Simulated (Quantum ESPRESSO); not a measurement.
# HgSe (Fm-3m) in Quantum ESPRESSO: reference runs

How does HgSe come out in PBE? The cell is run as given and disturbed.

All numbers are computed with Quantum ESPRESSO 7.5; they aren't measurements. Logs are shortened: lines on timing, memory, paths and dates and some standing lists are left out, and cuts for length are marked.

### 1 The structure

The structure is cubic, space group Fm-3m (No. 225). Conventional cell: a = 5.809 Å, b = 5.809 Å, c = 5.809 Å, α = 90.00°, β = 90.00°, γ = 90.00°. Hg (site symmetry m-3m) is surrounded by 6 Se at 2.90 Å. Se (site symmetry m-3m) is surrounded by 6 Hg at 2.90 Å.

Measurements of this composition are mostly on another form, of space group No. 216.

### 2 Single point, PBE

pw.in reads:

```
&CONTROL
  calculation = 'scf'
  prefix = 'pwscf'
  outdir = './tmp'
  pseudo_dir = './pseudo'
  tprnfor = .true.
  tstress = .true.
  disk_io = 'nowf'
/
&SYSTEM
  ibrav = 0
  nat = 2
  ntyp = 2
  ecutwfc = 60
  ecutrho = 440
  nbnd = 20
  occupations = 'smearing'
  smearing = 'fd'
  degauss = 0.00367493
/
&ELECTRONS
  conv_thr = 4d-10
  electron_maxstep = 120
  mixing_beta = 0.5
/
ATOMIC_SPECIES
Hg   200.5920 Hg_ONCV_PBE-1.0.oncvpsp.upf
Se    78.9710 Se_pbe_v1.uspp.F.UPF
CELL_PARAMETERS angstrom
   0.0000000000    2.9046120000    2.9046120000
   2.9046120000    0.0000000000    2.9046120000
   2.9046120000    2.9046120000    0.0000000000
ATOMIC_POSITIONS crystal
Hg     0.0000000000    0.0000000000    0.0000000000
Se     0.5000000000    0.5000000000    0.5000000000
K_POINTS automatic
8 8 8 0 0 0
```

Potentials or basis: SSSP 1.3 efficiency PBE.

Launch:

```bash
OMP_NUM_THREADS=1 pw.x -in pw.in > pw.out
```

pw.out:

```text
This program is part of the open-source Quantum ESPRESSO suite
     for quantum simulation of materials; please cite
[... 9 lines left out ...]
     --------------------
     sticks:   dense  smooth     PW     G-vecs:    dense   smooth      PW
     Sum        1813    1003    301                51445    20827    3479

     Using Slab Decomposition

     bravais-lattice index     =            0
     lattice parameter (alat)  =       7.7625  a.u.
     unit-cell volume          =     330.7432 (a.u.)^3
     number of atoms/cell      =            2
     number of atomic types    =            2
     number of electrons       =        26.00
     number of Kohn-Sham states=           20
     kinetic-energy cutoff     =      60.0000  Ry
     charge density cutoff     =     440.0000  Ry
     scf convergence threshold =      4.0E-10
     mixing beta               =       0.5000
     number of iterations used =            8  plain     mixing
     Exchange-correlation= SLA  PW   PBE  PBE
                           (   1   4   3   4   0   0   0)

     celldm(1)=   7.762507  celldm(2)=   0.000000  celldm(3)=   0.000000
     celldm(4)=   0.000000  celldm(5)=   0.000000  celldm(6)=   0.000000

     crystal axes: (cart. coord. in units of alat)
               a(1) = (   0.000000   0.707107   0.707107 )
               a(2) = (   0.707107   0.000000   0.707107 )
               a(3) = (   0.707107   0.707107   0.000000 )

     reciprocal axes: (cart. coord. in units 2 pi/alat)
               b(1) = ( -0.707107  0.707107  0.707107 )
               b(2) = (  0.707107 -0.707107  0.707107 )
               b(3) = (  0.707107  0.707107 -0.707107 )

     PseudoPot. # 1 for Hg read from file:
     Hg_ONCV_PBE-1.0.oncvpsp.upf
     Pseudo is Norm-conserving, Zval = 20.0
     Generated using ONCVPSP code by D. R. Hamann
     Using radial grid of 1262 points,  8 beta functions with:
                l(1) =   0
                l(2) =   0
                l(3) =   1
                l(4) =   1
                l(5) =   2
                l(6) =   2
                l(7) =   3
                l(8) =   3

     PseudoPot. # 2 for Se read from file:
     Se_pbe_v1.uspp.F.UPF
     Pseudo is Ultrasoft + core correction, Zval =  6.0
     Generated by new atomic code, or converted to UPF format
     Using radial grid of  877 points,  6 beta functions with:
                l(1) =   0
                l(2) =   0
                l(3) =   1
                l(4) =   1
                l(5) =   2
                l(6) =   2
     Q(r) pseudized with  8 coefficients,  rinner =    1.300   1.300   1.300
                                                       1.300   1.300

     atomic species   valence    mass     pseudopotential
     Hg               20.00   200.59200     Hg( 1.00)
     Se                6.00    78.97100     Se( 1.00)

     48 Sym. Ops., with inversion, found

   Cartesian axes

     site n.     atom                  positions (alat units)
         1        Hg     tau(   1) = (   0.0000000   0.0000000   0.0000000  )
         2        Se     tau(   2) = (   0.7071068   0.7071068   0.7071068  )

     number of k points=    29  Fermi-Dirac smearing, width (Ry)=  0.0037
                       cart. coord. in units 2pi/alat
        k(    1) = (   0.0000000   0.0000000   0.0000000), wk =   0.0039062
        k(    2) = (   0.0883883   0.0883883  -0.0883883), wk =   0.0312500
        k(    3) = (   0.1767767   0.1767767  -0.1767767), wk =   0.0312500
        k(    4) = (   0.2651650   0.2651650  -0.2651650), wk =   0.0312500
        k(    5) = (  -0.3535534  -0.3535534   0.3535534), wk =   0.0156250
        k(    6) = (   0.1767767   0.0000000   0.0000000), wk =   0.0234375
[... 21 lines left out ...]
        k(   28) = (  -0.7071068   0.1767767  -0.0000000), wk =   0.0468750
        k(   29) = (  -0.7071068   0.3535534   0.0000000), wk =   0.0234375

     Dense  grid:    51445 G-vectors     FFT dimensions: (  54,  54,  54)

     Smooth grid:    20827 G-vectors     FFT dimensions: (  40,  40,  40)

     Initial potential from superposition of free atoms

     starting charge      25.9999, renormalised to      26.0000
     Starting wfcs are   14 randomized atomic wfcs +    6 random wfcs

     Self-consistent Calculation

     iteration #  1     ecut=    60.00 Ry     beta= 0.50
     Davidson diagonalization with overlap
     ethr =  1.00E-02,  avg # of iterations =  6.2

     Threshold (ethr) on eigenvalues was too large:
     Diagonalizing with lowered threshold

     Davidson diagonalization with overlap
     ethr =  2.93E-04,  avg # of iterations =  4.0

     total energy              =    -353.72805264 Ry
     estimated scf accuracy    <       0.07471869 Ry

     iteration #  2     ecut=    60.00 Ry     beta= 0.50
     Davidson diagonalization with overlap
     ethr =  2.87E-04,  avg # of iterations =  2.8
[... 43 lines left out ...]
     total energy              =    -353.75258847 Ry
     estimated scf accuracy    <          1.3E-09 Ry

     iteration #  9     ecut=    60.00 Ry     beta= 0.50
     Davidson diagonalization with overlap
     ethr =  4.99E-12,  avg # of iterations =  3.6

     End of self-consistent calculation

          k = 0.0000 0.0000 0.0000 (  2637 PWs)   bands (ev):

  -104.9473 -53.2669 -53.2669 -53.2669  -3.6912   3.2530   3.2530   3.2729
     3.2729   3.2729   8.1461   8.5852   8.5852   8.5852  18.7457  18.7457
    18.7457  19.1640  19.1640  19.1640

          k = 0.0884 0.0884-0.0884 (  2634 PWs)   bands (ev):

  -104.9473 -53.2670 -53.2669 -53.2669  -3.5784   3.1814   3.1814   3.2456
     3.3047   3.3047   6.7362   8.7387   8.7387  10.0409  16.9116  17.7763
    17.7763  18.9914  19.3436  19.3436
[... 103 lines left out ...]
          k = 0.0000-0.5303 0.5303 (  2600 PWs)   bands (ev):

  -104.9473 -53.2676 -53.2674 -53.2672  -2.7879   3.0723   3.1038   3.3874
     3.5557   3.7482   5.3965   6.0341   8.1569  10.0488  15.7182  17.5356
    17.6651  19.0701  21.7963  24.2835

          k =-0.7071 0.0000 0.0000 (  2586 PWs)   bands (ev):

  -104.9473 -53.2677 -53.2673 -53.2673  -2.8816   3.0868   3.3826   3.5973
     3.5973   4.0261   5.4069   7.2809   7.2809   7.4445  15.7359  18.7159
    19.4884  19.4884  24.1246  24.4831

          k = 0.3536 0.1768 0.0000 (  2601 PWs)   bands (ev):

  -104.9473 -53.2674 -53.2671 -53.2670  -3.1072   2.8558   3.0815   3.1823
     3.4047   3.4758   5.5137   7.8071   9.0315  11.6423  14.5848  16.2703
    16.6646  18.8613  21.9999  22.1383
[... 25 lines left out ...]
          k = 0.0000-0.3536 0.5303 (  2597 PWs)   bands (ev):

  -104.9473 -53.2675 -53.2674 -53.2672  -2.7775   2.9006   3.0813   3.2338
     3.5349   3.6413   5.1738   6.6807   8.1047  11.6609  14.5801  16.7467
    16.9025  20.6762  20.7666  23.7484

          k =-0.7071 0.1768-0.0000 (  2590 PWs)   bands (ev):

  -104.9473 -53.2676 -53.2673 -53.2673  -2.8264   3.1205   3.1944   3.4553
     3.5974   3.9338   5.7359   6.0953   7.0357   9.6426  16.0021  17.4185
    18.0836  20.0659  22.7825  24.0903

          k =-0.7071 0.3536 0.0000 (  2580 PWs)   bands (ev):

  -104.9473 -53.2675 -53.2675 -53.2673  -2.7684   2.9647   3.2421   3.2421
     3.5974   3.8801   5.7802   6.4189   6.4189  11.5286  15.2155  16.8703
    16.8703  21.3798  21.3798  24.0570

     the Fermi energy is     9.6221 ev

!    total energy              =    -353.75258847 Ry
     estimated scf accuracy    <          8.2E-12 Ry
     smearing contrib. (-TS)   =      -0.00081939 Ry
     internal energy E=F+TS    =    -353.75176908 Ry

     The total energy is F=E-TS. E is the sum of the following terms:
     one-electron contribution =    -189.66310571 Ry
     hartree contribution      =      98.95576164 Ry
     xc contribution           =     -57.12638727 Ry
     ewald contribution        =    -205.91803774 Ry

     convergence has been achieved in   9 iterations

     Forces acting on atoms (cartesian axes, Ry/au):

     atom    1 type  1   force =     0.00000000    0.00000000    0.00000000
     atom    2 type  2   force =     0.00000000    0.00000000    0.00000000

     Total force =     0.000000     Total SCF correction =     0.000000

     Computing stress (Cartesian axis) and pressure

          total   stress  (Ry/bohr**3)                   (kbar)     P=       -6.27
  -0.00004262   0.00000000   0.00000000           -6.27        0.00        0.00
   0.00000000  -0.00004262   0.00000000            0.00       -6.27        0.00
   0.00000000   0.00000000  -0.00004262            0.00        0.00       -6.27

=------------------------------------------------------------------------------=
   JOB DONE.
=------------------------------------------------------------------------------=
```

Run time: 30 s. Hardware: 1 thread of AMD EPYC 7R13 (Zen 3), shared host; peak memory 0.27 GiB.

Results:

```
Free energy            : -4813.0492 eV
Pressure               : -0.6 GPa
Band gap on the k mesh : none (metal or under the smearing width)
```

The run has no spin-orbit coupling, so splittings on Hg are missing.

### 3 Single point, PBE (atoms moved at random, drawn with an rms of 0.05 Å)

Changes to pw.in since step 2:

```diff
@@ -33,4 +33,4 @@
 ATOMIC_POSITIONS crystal
-Hg     0.0000000000    0.0000000000    0.0000000000
-Se     0.5000000000    0.5000000000    0.5000000000
+Hg    -0.0127560000    0.0059270000    0.0115970000
+Se     0.4977170000    0.4954120000    0.5124020000
 K_POINTS automatic
```

Potentials or basis: SSSP 1.3 efficiency PBE.

Launch:

```bash
OMP_NUM_THREADS=1 pw.x -in pw.in > pw.out
```

pw.out:

```text
This program is part of the open-source Quantum ESPRESSO suite
     for quantum simulation of materials; please cite
[... 6 lines left out ...]
     --------------------
     sticks:   dense  smooth     PW     G-vecs:    dense   smooth      PW
     Sum        1813    1003    301                51445    20827    3479

     Using Slab Decomposition

     bravais-lattice index     =            0
     lattice parameter (alat)  =       7.7625  a.u.
     unit-cell volume          =     330.7432 (a.u.)^3
     number of atoms/cell      =            2
     number of atomic types    =            2
     number of electrons       =        26.00
     number of Kohn-Sham states=           20
     kinetic-energy cutoff     =      60.0000  Ry
     charge density cutoff     =     440.0000  Ry
     scf convergence threshold =      4.0E-10
     mixing beta               =       0.5000
     number of iterations used =            8  plain     mixing
     Exchange-correlation= SLA  PW   PBE  PBE
                           (   1   4   3   4   0   0   0)

     celldm(1)=   7.762507  celldm(2)=   0.000000  celldm(3)=   0.000000
     celldm(4)=   0.000000  celldm(5)=   0.000000  celldm(6)=   0.000000

     crystal axes: (cart. coord. in units of alat)
               a(1) = (   0.000000   0.707107   0.707107 )
               a(2) = (   0.707107   0.000000   0.707107 )
               a(3) = (   0.707107   0.707107   0.000000 )

[... 52 lines left out ...]

     Initial potential from superposition of free atoms

     starting charge      25.9999, renormalised to      26.0000
     Starting wfcs are   14 randomized atomic wfcs +    6 random wfcs

     Self-consistent Calculation

     iteration #  1     ecut=    60.00 Ry     beta= 0.50
     Davidson diagonalization with overlap
     ethr =  1.00E-02,  avg # of iterations =  6.7

     Threshold (ethr) on eigenvalues was too large:
     Diagonalizing with lowered threshold

     Davidson diagonalization with overlap
     ethr =  2.94E-04,  avg # of iterations =  3.7

     total energy              =    -353.72798310 Ry
     estimated scf accuracy    <       0.07470361 Ry
[... 12 lines left out ...]
     total energy              =    -353.75237410 Ry
     estimated scf accuracy    <       0.00065940 Ry

     iteration #  4     ecut=    60.00 Ry     beta= 0.50
     Davidson diagonalization with overlap
     c_bands:  2 eigenvalues not converged
     c_bands:  1 eigenvalues not converged
     ethr =  2.54E-06,  avg # of iterations =  7.2

     total energy              =    -353.75247062 Ry
     estimated scf accuracy    <       0.00002521 Ry

     iteration #  5     ecut=    60.00 Ry     beta= 0.50
     Davidson diagonalization with overlap
     ethr =  9.70E-08,  avg # of iterations =  6.7
[... 25 lines left out ...]
     iteration #  9     ecut=    60.00 Ry     beta= 0.50
     Davidson diagonalization with overlap
     ethr =  4.41E-12,  avg # of iterations =  2.9

     End of self-consistent calculation

     Number of k-points >= 100: set verbosity='high' to print the bands.

     the Fermi energy is     9.6209 ev

!    total energy              =    -353.75249333 Ry
     estimated scf accuracy    <          3.8E-11 Ry
     smearing contrib. (-TS)   =      -0.00081847 Ry
     internal energy E=F+TS    =    -353.75167485 Ry

     The total energy is F=E-TS. E is the sum of the following terms:
     one-electron contribution =    -189.68168190 Ry
     hartree contribution      =      98.96475736 Ry
     xc contribution           =     -57.12685210 Ry
     ewald contribution        =    -205.90789822 Ry

     convergence has been achieved in   9 iterations

     Forces acting on atoms (cartesian axes, Ry/au):

     atom    1 type  1   force =    -0.00151612    0.00176704   -0.00000664
     atom    2 type  2   force =     0.00151612   -0.00176704    0.00000664

     Total force =     0.003293     Total SCF correction =     0.000000

     Computing stress (Cartesian axis) and pressure

          total   stress  (Ry/bohr**3)                   (kbar)     P=       -5.90
  -0.00003940   0.00000060  -0.00000000           -5.80        0.09       -0.00
   0.00000060  -0.00003823   0.00000000            0.09       -5.62        0.00
  -0.00000000   0.00000000  -0.00004276           -0.00        0.00       -6.29

=------------------------------------------------------------------------------=
   JOB DONE.
=------------------------------------------------------------------------------=
```

It took 3.5 min on 1 thread of AMD EPYC 7R13 (Zen 3), shared host; peak memory 0.45 GiB.

Results:

* Free energy: -4813.0479 eV
* Pressure: -0.6 GPa
* Largest force: 0.060 eV/Å
* Band gap on the k mesh: none (metal or under the smearing width)

Forces in eV/Å, atoms in the order of the input:
```
Hg  -0.039  0.045  0.000
Se   0.039 -0.045  0.000
```

Levels at points of the mesh, in eV from the Fermi level:
```
             k point  band 9  band 10  band 11  band 12  band 13  band 14  band 15  band 16  band 17  band 18
  (0.00, 0.00, 0.00)   -6.35    -6.35    -1.48    -1.03    -1.03    -1.03     9.07     9.08     9.13     9.54
 (0.00, 0.00, -0.50)   -6.11    -6.11    -5.11     0.10     0.10     2.80     4.24     5.09     5.10    11.32
(0.00, -0.50, -0.50)   -6.02    -5.60    -4.22    -2.36    -2.34    -2.15     6.11     9.10     9.87     9.87
  (0.50, 0.50, 0.50)   -6.11    -6.11    -5.11     0.10     0.10     2.80     4.24     5.09     5.10    11.32
 (-0.50, 0.00, 0.00)   -6.11    -6.11    -5.10     0.10     0.10     2.79     4.24     5.09     5.09    11.31
 (0.00, -0.50, 0.00)   -6.11    -6.11    -5.10     0.10     0.10     2.79     4.24     5.09     5.09    11.31
(-0.50, 0.00, -0.50)   -6.02    -5.60    -4.22    -2.36    -2.34    -2.15     6.11     9.10     9.87     9.87
(-0.50, -0.50, 0.00)   -6.02    -5.60    -4.21    -2.37    -2.34    -2.14     6.11     9.10     9.87     9.88
```

Spin-orbit coupling is left out, which matters for the levels of Hg.
